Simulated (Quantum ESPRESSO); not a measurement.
A run of Quantum ESPRESSO 7.5:

File pw.in:

```
&CONTROL
  calculation = 'scf'
  prefix = 'pwscf'
  outdir = './tmp'
  pseudo_dir = './pseudo'
  tprnfor = .true.
  disk_io = 'low'
/
&SYSTEM
  ibrav = 0
  celldm(1) = 8
  nat = 3
  ntyp = 2
  ecutwfc = 70
  nbnd = 24
  input_dft = 'r2scan'
  occupations = 'smearing'
  smearing = 'fd'
  degauss = 0.00367493
  nspin = 2
  starting_magnetization(1) = 0
  starting_magnetization(2) = 0.2143
  nosym = .true.
/
&ELECTRONS
  conv_thr = 1d-08
  electron_maxstep = 120
  mixing_beta = 0.3
/
ATOMIC_SPECIES
Br    79.9040 Br_ONCV_PBE-1.2.upf
Cr    51.9961 Cr_ONCV_PBE-1.2.upf
CELL_PARAMETERS alat
  0.8845498546720  -0.4325240586408   0.0000000000000
  0.8845498546720   0.4325240586408   0.0000000000000
 -0.1716927205632   0.0000000000000   1.5273583845774
ATOMIC_POSITIONS crystal
Br     0.3542260000    0.3542260000    0.7667720000
Br     0.6457740000    0.6457740000    0.2332280000
Cr     0.0000000000    0.0000000000    0.0000000000
K_POINTS automatic
6 6 3 0 0 0
```

The input bands.in:

```
&CONTROL
  calculation = 'bands'
  prefix = 'pwscf'
  outdir = './tmp'
  pseudo_dir = './pseudo'
  disk_io = 'low'
  verbosity = 'high'
/
&SYSTEM
  ibrav = 0
  celldm(1) = 8
  nat = 3
  ntyp = 2
  ecutwfc = 70
  nbnd = 24
  input_dft = 'r2scan'
  occupations = 'smearing'
  smearing = 'fd'
  degauss = 0.00367493
  nspin = 2
  starting_magnetization(1) = 0
  starting_magnetization(2) = 0.2143
  nosym = .true.
/
&ELECTRONS
  conv_thr = 1d-08
  electron_maxstep = 120
  mixing_beta = 0.3
  diago_full_acc = .true.
  startingwfc = 'random'
/
ATOMIC_SPECIES
Br    79.9040 Br_ONCV_PBE-1.2.upf
Cr    51.9961 Cr_ONCV_PBE-1.2.upf
CELL_PARAMETERS alat
  0.8845498546720  -0.4325240586408   0.0000000000000
  0.8845498546720   0.4325240586408   0.0000000000000
 -0.1716927205632   0.0000000000000   1.5273583845774
ATOMIC_POSITIONS crystal
Br     0.3542260000    0.3542260000    0.7667720000
Br     0.6457740000    0.6457740000    0.2332280000
Cr     0.0000000000    0.0000000000    0.0000000000
K_POINTS crystal
60
 0.0000000000  0.0000000000  0.0000000000 1
 0.0714285714  0.0714285714 -0.1428571429 1
 0.1428571429  0.1428571429 -0.2857142857 1
 0.2142857143  0.2142857143 -0.4285714286 1
 0.2857142857  0.2857142857 -0.5714285714 1
 0.3571428571  0.3571428571 -0.7142857143 1
 0.4285714286  0.4285714286 -0.8571428571 1
 0.5000000000  0.5000000000 -1.0000000000 1
 0.4186448738  0.4186448738 -1.1185251898 1
 0.3372897475  0.3372897475 -1.2370503796 1
 0.2559346213  0.2559346213 -1.3555755693 1
 0.3047476970  0.3047476970 -1.1844604555 1
 0.3535607728  0.3535607728 -1.0133453416 1
 0.4023738485  0.4023738485 -0.8422302277 1
 0.4511869243  0.4511869243 -0.6711151139 1
 0.5000000000  0.5000000000 -0.5000000000 1
 0.5493132537  0.4506867463 -0.5000000000 1
 0.5986265074  0.4013734926 -0.5000000000 1
 0.6479397611  0.3520602389 -0.5000000000 1
 0.6972530148  0.3027469852 -0.5000000000 1
 0.3027469852 -0.3027469852  0.5000000000 1
 0.2522891543 -0.2522891543  0.5000000000 1
 0.2018313234 -0.2018313234  0.5000000000 1
 0.1513734926 -0.1513734926  0.5000000000 1
 0.1009156617 -0.1009156617  0.5000000000 1
 0.0504578309 -0.0504578309  0.5000000000 1
 0.0000000000  0.0000000000  0.5000000000 1
 0.0930081723  0.0930081723  0.4819469462 1
 0.1860163447  0.1860163447  0.4638938923 1
 0.2790245170  0.2790245170  0.4458408385 1
 0.3720326894  0.3720326894  0.4277877847 1
 0.4650408617  0.4650408617  0.4097347308 1
 0.5580490341  0.5580490341  0.3916816770 1
 0.6510572064  0.6510572064  0.3736286232 1
 0.7440653787  0.7440653787  0.3555755693 1
 0.5000000000  0.5000000000 -1.0000000000 1
 0.5624212278  0.4375787722 -1.0000000000 1
 0.6248424556  0.3751575444 -1.0000000000 1
 0.3751575444 -0.3751575444  0.0000000000 1
 0.3282628513 -0.3282628513  0.0000000000 1
 0.2813681583 -0.2813681583  0.0000000000 1
 0.2344734652 -0.2344734652  0.0000000000 1
 0.1875787722 -0.1875787722  0.0000000000 1
 0.1406840791 -0.1406840791  0.0000000000 1
 0.0937893861 -0.0937893861  0.0000000000 1
 0.0468946930 -0.0468946930  0.0000000000 1
 0.0000000000  0.0000000000  0.0000000000 1
 0.0833333333  0.0000000000 -0.0833333333 1
 0.1666666667  0.0000000000 -0.1666666667 1
 0.2500000000  0.0000000000 -0.2500000000 1
 0.3333333333  0.0000000000 -0.3333333333 1
 0.4166666667  0.0000000000 -0.4166666667 1
 0.5000000000  0.0000000000 -0.5000000000 1
 0.5000000000  0.0000000000  0.0000000000 1
 0.4166666667  0.0000000000  0.0000000000 1
 0.3333333333  0.0000000000  0.0000000000 1
 0.2500000000  0.0000000000  0.0000000000 1
 0.1666666667  0.0000000000  0.0000000000 1
 0.0833333333  0.0000000000  0.0000000000 1
 0.0000000000  0.0000000000  0.0000000000 1
```

Potentials or basis: SG15 PBE 1.2.

Command:

```sh
$ OMP_NUM_THREADS=1 mpirun -n 2 pw.x -nk 2 -in pw.in > pw.out
$ OMP_NUM_THREADS=1 mpirun -n 2 pw.x -nk 2 -in bands.in > bands.out
```

Hardware: 2 MPI ranks on AMD EPYC 7R43 64-Core Processor (Zen 3) (shared host).

Q: Estimate the wall time of this run.

A: Run time: 29 min on 2 MPI ranks on AMD EPYC 7R43 64-Core Processor (Zen 3), on a shared host, peak memory 0.64 GiB a rank. Counts: scf iterations 14, k pools 2, bands 24, k points 56, g dense 47327.
